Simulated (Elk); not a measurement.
Crystal: NaF (Villiaumite).

```xyz
2
Lattice="0.0000 2.3200 2.3200 2.3200 0.0000 2.3200 2.3200 2.3200 0.0000" Properties=species:S:1:pos:R:3 pbc="T T T"
Na    0.0000    0.0000    0.0000
F     2.3200    2.3200    2.3200
```

Base run:

```yaml
Program: Elk 11.2.3 (patched build)
Functional: PBE
Potentials_or_basis: APW+lo converged
rgkmax: 10
k_mesh: 10 × 10 × 10
Occupations: fermi-dirac, width 0.05 eV
Spin: no spin polarisation
```

Its results: band gap on the k mesh 6.29 eV, direct.

Problem. The run is repeated on the same cell with these changes: functional from PBE to PBEsol. What comes out?

Solution. Band gap on the k mesh 6.15 eV, direct.

A k mesh can miss the band edges.

Not every run made on this cell is shown here.

Of two timed runs behind this (inputs of 2 atoms), the shorter took 24 s of wall time and the longer 27 s, on 4 threads of AMD EPYC 7R43 (Zen 3) or Arm Neoverse V1. The hosts were shared, so the times are rough.
